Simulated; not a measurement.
A run of the program is set up as follows.

File input.yaml:

```yaml
crystal:
  lattice:
    - [0.0, 2.9, 2.9]
    - [2.9, 0.0, 2.9]
    - [2.9, 2.9, 0.0]
  atoms:
    - { symbol: Sn, position: [0.5, 0.5, 0.5] }
    - { symbol: S, position: [0.0, 0.0, 0.0] }
kpoints:
  mp_grid: { grid: [8, 8, 8] }
scf:
  occupations: { method: fermi_dirac, width: 0.05 }
hamiltonian:
  xc: pbesol
  pseudopotentials: { kind: all_electron, lapw: { basis_error: 0.001 } }
output:
  forces: true
  stress: true
relax:
  f_tol: 0.02
  max_steps: 60
  cell: { p_target: 30 }
```

Potentials or basis: all-electron LAPW, scalar-relativistic.

Launch:

```bash
$ dft run input.yaml --threads 1 --pin off --max-ram 3072MiB --backend cpu --events-out ev --progress --plain --runs-dir out
```

(1) Predict the relaxed volume.

(2) What does it give for the space group after relaxing (to 0.05 Å)?

(3) What does it give for the relaxed cell?

Results:

(1) 17.90 Å³/atom.

(2) Fm-3m (No. 225).

(3) a = 3.699 Å, b = 3.699 Å, c = 3.699 Å, α = 60.00°, β = 60.00°, γ = 60.00°.

Caveat: the volume moved by over 15 %.

Run time: the PBEsol cell relaxation behind this (2 atoms in its input) took 31 s (wall time) on one thread of Arm Neoverse N1, with a peak memory of 0.28 GiB. The host was shared with other jobs. The program was a development build.
